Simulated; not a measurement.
## PtSe2 (Sudovikovite): the effect of functional

PtSe2 (Sudovikovite):

```
Pt Se
1.0
     3.79704    0.00000    0.00000
    -1.89852    3.28833    0.00000
     0.00000    0.00000    5.16128
Pt Se
1 2
Cartesian
  0.0000 0.0000 0.0000
  1.8985 1.0961 3.8710
  0.0000 2.1922 1.2903
```

The cell isn't the ideal one: volume scaled by 1.06.

Alike in all runs:

```yaml
Program: an electronic-structure code
Task: single point
Potentials_or_basis: all-electron LAPW, scalar-relativistic
Cutoff: 278 eV (chosen from the basis error)
Basis_error_allowed: 0.002 eV/atom
k_mesh: 8 × 8 × 5
Occupations: fermi-dirac, width 0.05 eV
Spin: no spin polarisation
```

| functional | pressure (GPa) | largest force (eV/Å) |
| --- | --- | --- |
| LDA | ? | ? |
| PBEsol | -4.8 | 0.33 |
| r2SCAN | -2.5 | 0.29 |

**Question.** What does the run with functional LDA give?

**Answer.** Pressure -7.2 GPa; largest force 0.46 eV/Å.

Wall times with 3 atoms in the input: PBEsol single point, 13 s; LDA single point, 14 s; r2SCAN single point, 16 s. They ran on 2 threads of Intel Xeon Platinum 8375C (Ice Lake). This isn't a like-for-like benchmark. The hosts were shared, so the times are rough. The program was a development build.
